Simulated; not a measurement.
A calculation with the unnamed code. Plane-wave DFT: an element X is put into a periodic supercell of the crystal below and the atoms relax. X is one of the candidates, and is told by the neutral defect's formation energy over the elements (uncorrected), its moments where the run had spin, and its relaxed neighbours, eight at most.

```
cell
1.0
     5.4907    0.0000    0.0000
    -2.7453    4.7551    0.0000
     0.0000    0.0000    3.1737
La B Rh
1 2 3
Direct
  0.0000 0.0000 0.0000
  0.3333 0.6667 0.0000
  0.6667 0.3333 0.0000
  0.5000 0.0000 0.5000
  0.5000 0.5000 0.5000
  0.0000 0.5000 0.5000
```

| quantity | value |
| --- | --- |
| host atoms in supercell | 18 |
| functional | PBE |
| wave cutoff | 420 eV |
| k mesh | 4, 4, 4 |
| k shift | 0.5, 0.5, 0.5 mesh steps |
| gaussian smearing | 0.05 eV |
| start displacement | 0.05 angstrom |
| electrons started on | no chosen atoms |
| candidate elements | N, F, Mg, Br, Zr, Ba |
| found formation energy | 2.754 eV |
| found largest move from host sites | 0.277 angstrom |

```tsv
supercell vector	supercell times a (host cell vectors)	supercell times b (host cell vectors)	supercell times c (host cell vectors)
A	1	0	-1
B	-1	-1	-1
C	0	1	-1
```

| change element | change kind | change place a (host cell vectors) | change place b (host cell vectors) | change place c (host cell vectors) |
| --- | --- | --- | --- | --- |
| X | interstitial | 0.0833 | 0.2083 | -2.5 |

```csv
found neighbour element,found neighbour distance (angstrom)
Rh,1.955
Rh,1.955
La,2.122
La,2.122
B,2.864
B,2.868
Rh,2.888
Rh,2.889
```

Question: Which element is X?

Answer: N.

Caveats: one random start near the defect, so other minima are possible; the supercell is small.

Wall times: PBE single point (18 atoms), 4.3 s; PBE cell relaxation (6 atoms), 6 s; PBE relaxation (19 atoms), 3.6 min. They ran on 8 threads of Arm Neoverse V1. Launch command: `dft run input.yaml --threads 8 --pin off --max-ram 14336MiB --backend cpu --events-out ev --progress --plain --runs-dir out`. This isn't a like-for-like benchmark. The machines were shared with other jobs. The program was a development build.
